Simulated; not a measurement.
# NaTl: pressure against volume

NaTl, Fd-3m, a = 7.476 Å. The structure is a COD entry; whether it is the stable form wasn't checked. The program: PBEsol, PAW, 420 eV, Γ-centred 10×10×10 mesh on 4 atoms, Gaussian smearing 0.10 eV; no spin polarisation. Symmetry fixes shape and atoms, so the cell is only scaled; pressure is positive in compression.

```
V (Å³/atom) P (GPa)
     24.547     1.70
     25.331        ?
     26.114     0.04
     26.897    -0.59
     27.681    -1.11
```

Take V0 = 26.114 Å³/atom, count pressures from its P0 = 0.04 GPa, fit the third-order Birch–Murnaghan form to the other rows, and predict the missing pressure.

With the Eulerian strain f = ½[(V0/V)^(2/3) − 1] and y = (P − P0)/[3f(1 + 2f)^(5/2)], the form is the line y = B0 + 1.5 B0 (B0′ − 4) f. Rows (f, y): 0.02106, 23.70; -0.00975, 22.63; -0.01905, 22.17. Means f = -0.002580, y = 22.833; Σ(Δf)² = 0.0008815, ΣΔfΔy = 0.03287; the slope is their ratio. y = 22.93 + 37.29 f GPa, so B0 = 22.9 GPa and B0′ = 4 + 2 × (37.29)/(3 × 22.93) = 5.08. At V = 25.331, f = 0.01025, y = 23.312 and P = 0.79 GPa. The run gave 0.79 GPa, the same to the digits shown.

Spin–orbit coupling is left out, which can shift energies with elements as heavy as these.

Wall time of the runs with 4 atoms in the input, where recorded: PBEsol single point (4 runs), 7.8 to 9 s each on one thread of Arm Neoverse V1; PBEsol cell relaxation, 18 s on one thread of Arm Neoverse V2. This isn't a like-for-like benchmark. The hosts were shared with other jobs. The program was a development build.
